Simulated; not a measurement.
# One atom moved along a line in CoSi

Computed with DFT PBE, scalar-relativistic, plane waves, PAW. Settings: plane waves to 420 eV, k-mesh 10×10×10 (Γ-centred), Gaussian smearing 0.15 eV. No spin polarisation. A magnetic state may lie lower. Energies are free energies at this smearing, counted from the undisturbed cell; pressure is positive in compression.

Reference structure (relaxed at this level):

```xyz
8
Lattice="4.4308 0.0000 0.0000 0.0000 4.4308 0.0000 0.0000 0.0000 4.4308" Properties=species:S:1:pos:R:3 pbc="T T T"
Co    0.6426    0.6426    0.6426
Co    1.5729    3.7883    2.8580
Co    2.8580    1.5729    3.7883
Co    3.7883    2.8580    1.5729
Si    3.7359    3.7359    3.7359
Si    2.9104    0.6949    1.5205
Si    1.5205    2.9104    0.6949
Si    0.6949    1.5205    2.9104
```

Atom 1 (Co) is moved by x along the Cartesian unit vector (0.341, -0.472, -0.813); the cell and all other atoms stay fixed. The cell is metallic on the mesh throughout.

```csv
x (Å),ΔE (meV/cell)
-0.2000,248.7
-0.1000,61.2
0.0000,0.0
0.0500,15.2
0.1500,138.0
0.2000,247.2
```

Question: Predict the pressure (GPa) at each point.

Answer:
```csv
x (Å),pressure (GPa)
-0.2000,1.0
-0.1000,0.1
0.0000,0.0
0.0500,0.2
0.1500,1.1
0.2000,1.9
```

Cost: 6 runs of about 13 core-minutes in all, on Intel Xeon Platinum 8259CL (Skylake/Cascade Lake) (shared hosts).